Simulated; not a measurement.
A plane-wave DFT run (scalar-relativistic PAW potentials unless the input names others): input and command.

```yaml
crystal:
  lattice:
    - [5.8153674472, -2.0505493954, -0.0768518374]
    - [5.8153674472, 2.0505493954, -0.0768518374]
    - [-1.642382698, 0.0, 4.802256475]
  atoms:
    - { symbol: In, position: [0.8881706587, 0.8881706587, 0.0478327468] }
    - { symbol: In, position: [0.1118293413, 0.1118293413, 0.9521672532] }
    - { symbol: Se, position: [0.6618440279, 0.6618440279, 0.6685497164] }
    - { symbol: Se, position: [0.3381559721, 0.3381559721, 0.3314502836] }
basis:
  ecutwfc: 500
kpoints:
  mp_grid: { grid: [8, 8, 6] }
hamiltonian:
  xc: r2scan
scf:
  occupations: { method: gaussian, width: 0.05 }
  mixing: { algorithm: anderson, beta: 1.5, ndim: 1, preconditioner: none }
  max_iter: 60
output:
  forces: true
  eigenvalues: true
  stress: true
```

```bash
dft run input.yaml --threads 1 --pin off --max-ram 2560MiB --backend cpu --events-out ev --progress --plain --runs-dir out
```

Question: What is wrong with this input?

Answer: The program refuses it, because of mixing far too strong (scf.mixing: not typed → {"algorithm": "anderson", "beta": 1.5, "ndim": 1, "preconditioner": "none"}). Without that key it is accepted.

Abridged log:
```
Error: invalid value for `scf.mixing.beta`: must be finite and in (0, 1]; got 1.5
```